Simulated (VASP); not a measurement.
Input of a VASP 6.6.1 run:

Contents of INCAR:

```
SYSTEM = CaNi2
PREC = Accurate ; ENCUT = 520
EDIFF = 1E-7 ; ISMEAR = 0
SIGMA = 0.014 ; LREAL = .FALSE.
LASPH = .TRUE. ; NELM = 150
ALGO = Fast ; ISIF = 2
LWAVE = .FALSE. ; LCHARG = .FALSE.
ISPIN = 2 ; MAGMOM = 1 1 1 1 0 0
LORBIT = 11 ; LMAXMIX = 4
GGA = PE ; NBANDS = 43
```

File KPOINTS:

```
Automatic mesh
0
G
  7 7 7
  0 0 0
```

POSCAR

```
CaNi2
1.0
    0.0000000000      3.5626648874      3.5626648874
    3.5626648874      0.0000000000      3.5626648874
    3.5626648874      3.5626648874      0.0000000000
Ni Ca
4 2
Direct
    0.1250000000      0.1250000000      0.6250000000
    0.1250000000      0.6250000000      0.1250000000
    0.6250000000      0.1250000000      0.1250000000
    0.1250000000      0.1250000000      0.1250000000
    0.7500000000      0.7500000000      0.7500000000
    0.5000000000      0.5000000000      0.5000000000
```

Potentials or basis: VASP PAW PBE potentials, release 64 (Ni, Ca_sv).

The run is started by

```bash
$ cat potpaw_PBE.64/Ni/POTCAR potpaw_PBE.64/Ca_sv/POTCAR > POTCAR
$ mpirun -np 1 vasp_std > vasp.out
```

What does it give for the band gap on the k mesh?

None (metal or under the smearing width).

What does it give for the site moments?

Ni +0.15; Ca -0.00 μB.

Estimate the pressure.

3.2 GPa.

Estimate the net moment.

0.60 μB per cell.

The PBE single point behind this (6 atoms in its input) took 6 min of wall time on one MPI rank of AMD EPYC 9R45 (Zen 5). The host was shared with other jobs.
